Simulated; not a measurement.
RbScS2: frozen-core PAW against all-electron methods

```yaml
crystal:
  lattice:
    - [1.91495, 1.10560, 7.55200]
    - [-1.91495, 1.10560, 7.55200]
    - [0.00000, -2.21119, 7.55200]
  atoms:
    - { symbol: Rb, position: [0.00000, 0.00000, 0.00000] }
    - { symbol: Sc, position: [0.50000, 0.50000, 0.50000] }
    - { symbol: S, position: [0.22811, 0.22811, 0.22811] }
    - { symbol: S, position: [0.77189, 0.77189, 0.77189] }
```

Atoms are numbered in the order listed.

Structure: COD 2020008, as refined from experiment and not relaxed.

Levels of theory: DFT, PBE, PAW with the program's default frozen-core files, scalar-relativistic; DFT, PBE, all-electron LAPW, scalar-relativistic.

For PAW: a Γ-centred 9×9×9 k mesh, Fermi–Dirac smearing of 0.01 eV, cutoff 420 eV, no spin polarisation. LAPW targets a basis error of 0.5 meV/atom. The runs share mesh, smearing and spin set-up. Plane-wave (PAW) pressures include the program's estimate of the Pulay term.

Stress and pressure are positive in compression.

Levels count from the top of the valence band.

PAW results:

| quantity | PAW |
| --- | --- |
| pressure (GPa) | 1.40 |
| stress xx (GPa) | 1.48 |
| stress zz (GPa) | 1.24 |
| force on S3, z (eV/Å) | 0.023 |
| band gap (eV) | 1.734 |
| highest filled level at H2 (eV) | -1.408 |
| lowest empty level at H2 (eV) | 2.723 |
| highest filled level at S0 (eV) | -1.386 |
| lowest empty level at S0 (eV) | 2.728 |
| highest filled level at F (eV) | -1.011 |
| lowest empty level at F (eV) | 1.734 |

Problem. What does all-electron LAPW give for the same quantities?

Solution. 
```json
{"quantity": "pressure (GPa)", "LAPW": "1.40"}
{"quantity": "stress xx (GPa)", "LAPW": "1.48"}
{"quantity": "stress zz (GPa)", "LAPW": "1.24"}
{"quantity": "force on S3, z (eV/Å)", "LAPW": "0.024"}
{"quantity": "band gap (eV)", "LAPW": "1.735"}
{"quantity": "highest filled level at H2 (eV)", "LAPW": "-1.407"}
{"quantity": "lowest empty level at H2 (eV)", "LAPW": "2.723"}
{"quantity": "highest filled level at S0 (eV)", "LAPW": "-1.385"}
{"quantity": "lowest empty level at S0 (eV)", "LAPW": "2.729"}
{"quantity": "highest filled level at F (eV)", "LAPW": "-1.011"}
{"quantity": "lowest empty level at F (eV)", "LAPW": "1.735"}
```

Time and hardware: of two timed runs behind this (inputs of 4 atoms), the shorter took 41 s of wall time and the longer 1.8 min, on one thread of Arm Neoverse V1. Launch command: `dft run input.yaml --threads 1 --pin off --max-ram 3072MiB --backend cpu --events-out ev --progress --plain --runs-dir out`. The hosts were shared, and the program was a development build.
